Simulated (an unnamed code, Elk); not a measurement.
## Deep levels in YTe

```
Y Te
1.0
     0.00000    3.04750    3.04750
     3.04750    0.00000    3.04750
     3.04750    3.04750    0.00000
Y Te
1 1
Direct
  0.00000 0.00000 0.00000
  0.50000 0.50000 0.50000
```

Atom numbers follow the list: Y1, Te2.

Conventional cell: a = 6.095 Å, b = 6.095 Å, c = 6.095 Å, α = 90.00°, β = 90.00°, γ = 90.00°. Around Y (atom 1) lie 6 Te at 3.05 Å. Te (atom 2) is surrounded by 6 Y at 3.05 Å.

The cell is COD entry 9008769, as deposited and not checked against the literature; nothing was relaxed.

Spin polarisation is left out, and whether a magnetic state lies lower isn't shown here.

The calculation used DFT, PBE, all-electron APW+lo, Dirac cores, scalar-relativistic bands in Elk 11.2.3 with local patches.

Sampling and basis: a Γ-centred 8×8×8 k mesh, Fermi–Dirac smearing of 0.0544 eV, R·Kmax = 8 on the mean sphere radius, lmax = 10, no spin polarisation; the unnamed code's LAPW agrees with Elk's plain run of this crystal in finding no gap (where the two part, Elk's levels and gaps are left out).

Levels are Kohn–Sham eigenvalues in eV below the Fermi level. Cores are solved by the Dirac equation on point nuclei, without Breit or QED terms; the bands are scalar-relativistic. These are initial-state values: measured binding energies are usually larger (except deep s levels of the heaviest atoms), while splittings and shifts carry over better.

Y1 (sphere radius 2.60 bohr, 36.83 e inside): 1s 16856.3, 2s 2305.9, 2p1/2 2104.5, 2p3/2 2027.7, 3s 364.53, 3p1/2 290.45, 3p3/2 278.45, 3d3/2 148.14, 3d5/2 146.00
Te2 (sphere radius 2.60 bohr, 50.16 e inside): 1s 31603.2, 2s 4841.6, 2p1/2 4535.8, 2p3/2 4261.3, 3s 960.48, 3p1/2 834.79, 3p3/2 783.63, 3d3/2 562.02, 3d5/2 551.32, 4s 160.45, 4p1/2 117.26, 4p3/2 107.56

(1) What are the spin–orbit splittings of the core shells of Te2?

Shifts from these values (positive: deeper below the Fermi level) under changes of the run:

```tsv
change	Y1 1s (eV)	Y1 3d5/2 (eV)	Te2 1s (eV)	Te2 4p3/2 (eV)
volume scaled by 1.03	+0.13	+0.12	0.00	-0.01
volume scaled by 0.97	-0.14	-0.13	-0.01	+0.01
volume scaled by 1.06	+0.25	+0.24	+0.01	-0.02
functional LDA	-25.39	?	-36.01	?
volume scaled by 0.9405	-0.28	-0.26	-0.01	+0.02
functional AM05	-23.48	+0.03	-33.43	-0.27
```

(2) Fill in "Te2 4p3/2 (eV)" for the row "functional LDA".

(3) Fill in "Y1 3d5/2 (eV)" for the row "functional LDA".

Results:

(1) 2p 274.5 eV, 3p 51.2 eV, 3d 10.7 eV, 4p 9.7 eV.

(2) -0.44.

(3) +0.07.

Wall-clock times with 2 atoms in the input: unnamed code, 41 s, on one thread of Arm Neoverse N1 or Intel Xeon Platinum 8488C (Sapphire Rapids), where recorded. Time covers all that its run computed. Some hosts were shared with other jobs. The unnamed code was a development build.
